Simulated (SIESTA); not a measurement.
Here is a SIESTA 5.4.2 calculation.

The input Cu.fdf:

```
SystemName                      Copper
SystemLabel                     Cu
NumberOfSpecies                 1
NumberOfAtoms                   1
%block ChemicalSpeciesLabel
  1  29 Cu
%endblock ChemicalSpeciesLabel

LatticeConstant                 1.0 Ang
%block LatticeVectors
     0.0000000000     1.8075000000     1.8075000000
     1.8075000000     0.0000000000     1.8075000000
     1.8075000000     1.8075000000     0.0000000000
%endblock LatticeVectors
AtomicCoordinatesFormat         Fractional
%block AtomicCoordinatesAndAtomicSpecies
     0.0000000000     0.0000000000     0.0000000000  1  Cu
%endblock AtomicCoordinatesAndAtomicSpecies

%block kgrid.MonkhorstPack
   13   0   0  0.0
    0  13   0  0.0
    0   0  13  0.0
%endblock kgrid.MonkhorstPack
XC.Functional                   GGA
XC.Authors                      PBE
PAO.BasisSize                   SZ
PAO.EnergyShift                 0.003 Ry
Mesh.Cutoff                     800 Ry
OccupationFunction              FD
ElectronicTemperature           0.05 eV
MaxSCFIterations                120
SCF.MustConverge                false
SCF.Mixer.Method                Pulay
SCF.Mixer.Weight                0.25
SCF.Mixer.History               8
SCF.DM.Tolerance                5.0e-05
SCF.H.Tolerance                 1.0e-03 eV
WriteForces                     true
Charge.Mulliken                 end
Charge.Hirshfeld                end
Charge.Voronoi                  end
SaveRho                         true
SaveElectrostaticPotential      true
BandLinesScale                  ReciprocalLatticeVectors
%block BandLines
    1    0.000000   0.000000   0.000000  \Gamma
   12    0.500000   0.000000   0.500000  X
    6    0.500000   0.250000   0.750000  W
    4    0.375000   0.375000   0.750000  K
   13    0.000000   0.000000   0.000000  \Gamma
   11    0.500000   0.500000   0.500000  L
    8    0.625000   0.250000   0.625000  U
    4    0.500000   0.250000   0.750000  W
    9    0.500000   0.500000   0.500000  L
    8    0.375000   0.375000   0.750000  K
    1    0.625000   0.250000   0.625000  U
    4    0.500000   0.000000   0.500000  X
%endblock BandLines
```

Potentials or basis: PseudoDojo 0.4 standard (PBE files), SZ (energy shift 0.003 Ry).

Run with:

```console
$ siesta Cu.fdf > Cu.out 2>&1
```

Task: Predict the pressure.

Result: 40.1 GPa.

Task: Estimate the band gap on the k mesh.

Result: None (metal or under the smearing width).

Levels at the corners of the path, in eV from the Fermi level:
```tsv
point	band 5	band 6	band 7	band 8	band 9	band 10
Γ	-14.92	-6.09	-6.09	-6.09	-5.04	-5.04
X	-8.42	-7.84	-4.35	-4.14	-4.14	9.09
W	-7.20	-6.37	-6.37	-5.15	-4.14	10.63
K	-7.68	-6.96	-5.27	-4.89	-4.39	9.01
Γ	-14.92	-6.09	-6.09	-6.09	-5.04	-5.04
L	-8.82	-6.16	-6.16	-4.32	-4.32	2.47
U	-7.68	-6.96	-5.27	-4.89	-4.39	9.01
W	-7.20	-6.37	-6.37	-5.15	-4.14	10.63
L	-8.82	-6.16	-6.16	-4.32	-4.32	2.47
K	-7.68	-6.96	-5.27	-4.89	-4.39	9.01
U	-7.68	-6.96	-5.27	-4.89	-4.39	9.01
X	-8.42	-7.84	-4.35	-4.14	-4.14	9.09
```

Caveat: the basis has no polarisation orbitals; the pressure on the cell as given is tens of GPa; short orbitals over semicore shells can move pressures by several GPa; the basis of atomic orbitals isn't converged, which shifts pressures, moduli and gaps.

Time and hardware: the PBE band structure behind this needed 7.7 s of wall time on one thread of AMD EPYC 7R43 (Zen 3). The host was shared with other jobs, which can slow a run.
